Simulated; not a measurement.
Pressure series of ScCuO2 (R-3m)

```xyz
4
Lattice="1.6011 0.9244 5.6442 -1.6011 0.9244 5.6442 0.0000 -1.8488 5.6442" Properties=species:S:1:pos:R:3 pbc="T T T"
Sc    0.0000    0.0000    8.4664
Cu    0.0000    0.0000    0.0000
O     0.0000    0.0000    1.8118
O     0.0000    0.0000   15.1209
```

This is the zero-pressure cell under PBEsol. Cell and atoms are relaxed by PAW (default files of the program, cutoff 420 eV, stress met within about 0.05 GPa) at each pressure, in this structure whether or not another phase would take over; P is the pressure reached, less that of this cell (which was relaxed on a denser, smeared mesh). Levels come from PBEsol, all-electron LAPW, scalar-relativistic; k mesh 8×8×8, fixed occupations, basis error target 0.5 meV/atom. Conduction levels are in eV over the valence top (at L), at fixed fractional wave vectors. Zone-centre phonons come from finite displacements by PAW, without the LO-TO term.

```tsv
P (GPa)	V/V₀	c/a	L (oblique)	Γ	F (oblique)	T ∥ z	Eu TO (cm⁻¹)	A1g (cm⁻¹)
-1.99	1.0146	5.2629	2.195	2.565	3.138	3.382	134.4	681.8
0.00	1.0000	5.2879	2.185	2.584	3.146	3.418	133.8	693.0
2.00	0.9863	5.3122	2.173	2.601	3.152	3.450	132.9	703.7
4.00	0.9735	5.3357	2.159	2.614	3.154	3.481	131.8	713.9
7.00	?	?	?	?	?	?	?	?
10.02	0.9391	5.4039	2.111	2.642	3.146	3.559	127.2	742.4
14.98	0.9146	5.4567	2.064	2.651	3.126	3.612	122.5	763.8
```

Q: Fit the third-order Birch-Murnaghan equation to the rows shown.

A: With f = [(V₀/V)^(2/3) − 1]/2, the normalised pressure F = P/[3f(1 + 2f)^(5/2)] is 141.2 GPa at f = -0.0048, 141.1 GPa at f = 0.0046, 140.9 GPa at f = 0.0090, 140.5 GPa at f = 0.0214, 140.2 GPa at f = 0.0307. The line F = B₀[1 + (3/2)(B′ − 4)f] gives B₀ = 141.2 GPa and B′ = 3.9.

Q: What are the volume deformation potentials and pressure coefficients of these levels at zero pressure?

A: 

```csv
level,dE/dlnV (eV),dE/dP = −(dE/dlnV)/B₀ (meV/GPa),mean slope up to 2.0 GPa (meV/GPa)
L (oblique),0.79,-5.6,-6.0
Γ,-1.26,8.9,8.2
F (oblique),-0.47,3.4,2.6
T ∥ z,-2.41,17.1,16.4
```

dE/dlnV is the slope of a cubic fit in ln V at V₀. The last column is read from two rows and shows how the slope bends with pressure.

Q: What mode Grüneisen parameters follow?

A: γ = −d ln ω/d ln V at V₀ from a quadratic fit in ln V: Eu -0.40, A1g 1.11.

Q: What belongs in the row at 7.00 GPa?

A: The fits give V/V₀ = 0.9556 and L (oblique) = 2.136 eV. Computed: V/V₀ = 0.9556, c/a = 5.3704, L (oblique) = 2.136, Γ = 2.630, F (oblique) = 3.152, T ∥ z = 3.522, Eu TO (cm⁻¹) = 129.7, A1g (cm⁻¹) = 728.5.

Caveats: no other phase was computed; many crystals of this kind change structure within this range, and rows or crossings beyond such a change describe a metastable lattice; the frozen-core PAW files of the relaxations were fitted under PBE, their cores solved anew for this functional; semilocal gaps are low, and the spacing of valleys can be off by tenths of an eV; levels are read at fixed fractional k, so an edge that moves off these points is missed.

Cost: 21 timed runs behind this needed 25 to 99 s of wall time each (median 68 s), on one thread of Arm Neoverse V2. Of these: PBEsol relaxation (7 runs, 4 atoms), 25 to 49 s each; PBEsol phonon run (7 runs), 65 to 72 s each. Launch command: `dft run input.yaml --threads 1 --pin off --max-ram 3072MiB --backend cpu --events-out ev --progress --plain --runs-dir out`. Each time covers all that its run computed. The hosts were shared with other jobs. The program was a development build.
